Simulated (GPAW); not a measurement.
The system is NiO2.

```
Ni O
1.0
     2.79878    0.00000    0.00000
    -1.39939    2.42382    0.00000
     0.00000    0.00000    4.61827
Ni O
1 2
Direct
  0.00000 0.00000 0.50000
  0.33333 0.66667 0.29396
  0.66667 0.33333 0.70604
```

The cell comes from a database or a generator and needn't be the stable form of this composition.

Program: GPAW 26.7.0. Alike in all runs: task band structure; spin collinear, ferromagnetic start; cell as given; k mesh 8 × 8 × 5; cutoff (eV) 800; smearing fermi-dirac 0.05 eV.

Task: Order these runs on this cell by their pressure, lowest first.
A. level revPBE; potentials or basis the program's PAW data sets (release 1.2.1) made for this functional, pw
B. level BLYP; potentials or basis PAW data sets generated in the run's folder for this functional, pw; eigensolver davidson
C. level RPBE; potentials or basis the program's PAW data sets (release 1.2.1) made for this functional, pw

Result: B (9.5 GPa), A (11.5 GPa), C (13.1 GPa).

Caveats: the stock nickel data set gives pressures a few GPa off other programs; the run has no moments, though such compounds are often magnetic; a magnetic state may lie lower.

Wall times with 3 atoms in the input: BLYP band structure, 95 s; RPBE band structure, 1.7 min; revPBE band structure, 1.7 min. They ran on one thread of Arm Neoverse V2. This isn't a like-for-like benchmark. The hosts were shared with other jobs.
